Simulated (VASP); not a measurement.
HfS2:

```xyz
3
Lattice="3.6397 0.0000 0.0000 -1.8198 3.1520 0.0000 0.0000 0.0000 6.0556" Properties=species:S:1:pos:R:3 pbc="T T T"
Hf    0.0000    0.0000    0.0000
S     0.0000    2.1014    1.4294
S     1.8198    1.0507    4.6262
```

The cell is a database's computed one.

```yaml
Program: VASP 6.6.1
Task: relaxation of cell and atoms
Functional: PBEsol
Dispersion: D3
Potentials_or_basis: VASP PAW PBE potentials, release 64 (Hf_pv, S)
Cutoff: 600 eV
k_mesh: 8 × 8 × 5
Occupations: fermi-dirac, width 0.05 eV
Spin: no spin polarisation
```

At the start: pressure -3.1 GPa; volume 23.16 Å³/atom.

Where does the relaxation end?

Over 15 steps the energy falls by 21.7 meV/atom and the volume is 20.80 Å³/atom (-10.2 %); space group P-3m1 (No. 164, to 0.05 Å).

Step by step:
| step | energy change (eV) | largest force (eV/Å) | pressure (GPa) | volume (Å³) |
| --- | --- | --- | --- | --- |
| 1 | 0.0000 | 0.0284 | -3.05 | 69.47 |
| 2 | 0.0050 | 0.8029 | 3.84 | 65.13 |
| 3 | -0.0218 | 0.3494 | 0.01 | 67.37 |
| 4 | -0.0308 | 0.2352 | -0.09 | 66.86 |
| 5 | -0.0360 | 0.0486 | -0.25 | 66.06 |
| 6 | -0.0444 | 0.0601 | -0.04 | 65.24 |
| 7 | -0.0611 | 0.0968 | 0.78 | 62.77 |
| 8 | -0.0622 | 0.1049 | 1.29 | 61.56 |
| 9 | -0.0631 | 0.1250 | -0.32 | 61.77 |
| 10 | -0.0642 | 0.0285 | 0.35 | 61.68 |
| 11 | -0.0647 | 0.0281 | 0.21 | 61.88 |
| 12 | -0.0652 | 0.0286 | -0.10 | 62.34 |
| 13 | -0.0652 | 0.0283 | -0.13 | 62.39 |
| 14 | -0.0652 | 0.0144 | 0.07 | 62.39 |
| 15 | -0.0652 | 0.0005 | 0.00 | 62.39 |

Final structure:
```
CELL_PARAMETERS angstrom
3.56880 0.00000 0.00000
-1.78440 3.09067 0.00000
0.00000 0.00000 5.65617
ATOMIC_POSITIONS crystal
Hf 0.00000 0.00000 0.00000
S 0.33333 0.66667 0.25648
S 0.66667 0.33333 0.74352
```

Caveat: the PAW data sets were made with another functional, which shifts forces and pressure a little.

Time and hardware: the PBEsol+D3 cell relaxation behind this (3 atoms in its input) took 2.8 min on one MPI rank of Intel Xeon 6975P-C (Granite Rapids). Launch command: `mpirun -np 1 vasp_std > vasp.out`. The host was shared with other jobs, which can slow a run.
